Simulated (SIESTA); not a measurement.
Crystal: HgS.

```
Hg S
1.0
     0.00000    2.92585    2.92585
     2.92585    0.00000    2.92585
     2.92585    2.92585    0.00000
Hg S
1 1
Direct
  0.00000 0.00000 0.00000
  0.75000 0.75000 0.75000
```

Measurements of this composition are mostly on another form, of space group No. 152.

Base run:

| Quantity | Value |
| --- | --- |
| Program | SIESTA 5.4.2 |
| Functional | PBE |
| Potentials or basis | PseudoDojo 0.4 standard (PBE files) |
| Basis | DZP (energy shift 0.003 Ry; two zetas on semicore shells) |
| Grid cutoff | 800 Ry |
| Energy shift | 0.003 Ry |
| k mesh | 8 × 8 × 8 |
| Occupations | fermi-dirac, width 0.05 eV |
| Spin | no spin polarisation |

Its results: band gap on the k mesh none (metal or under the smearing width); pressure 5.1 GPa.

After a change of settings the same cell gave: band gap on the k mesh 1.41 eV, direct; pressure 4.1 GPa. Which change was it?
A. potentials or basis from PseudoDojo 0.4 standard (PBE files) to SG15 1.2 (PBE files) or PseudoDojo by element
B. potentials or basis from PseudoDojo 0.4 standard (PBE files) to SPMS 1.0 (PBE files) or PseudoDojo by element
C. functional from PBE to AM05; potentials or basis from PseudoDojo 0.4 standard (PBE files) to PseudoDojo 0.4 standard (PBEsol files)
D. potentials or basis from PseudoDojo 0.4 standard (PBE files) to unnamed-code NC with PseudoDojo 0.4 standard (PBE files)

A.

Caveats: spin-orbit coupling is left out, which moves the levels of the heavy elements; the basis of atomic orbitals isn't converged, which shifts pressures, moduli and gaps; short orbitals over semicore shells can move pressures by several GPa (some runs); the valence orbitals were made in a potential fitted to the semicore shell under them, which widens gaps by tenths of an eV or more (some runs).

Wall times with 2 atoms in the input: AM05 band structure, 23 s on one thread of Arm Neoverse V1; PBE band structure (6 runs), 46 to 54 s each on one thread of AMD EPYC 7571. Launch command of the longest: `siesta < HgS.fdf > HgS.out 2>&1`. The times give a sense of scale, and aren't a controlled comparison. The hosts were shared with other jobs, which can slow a run.
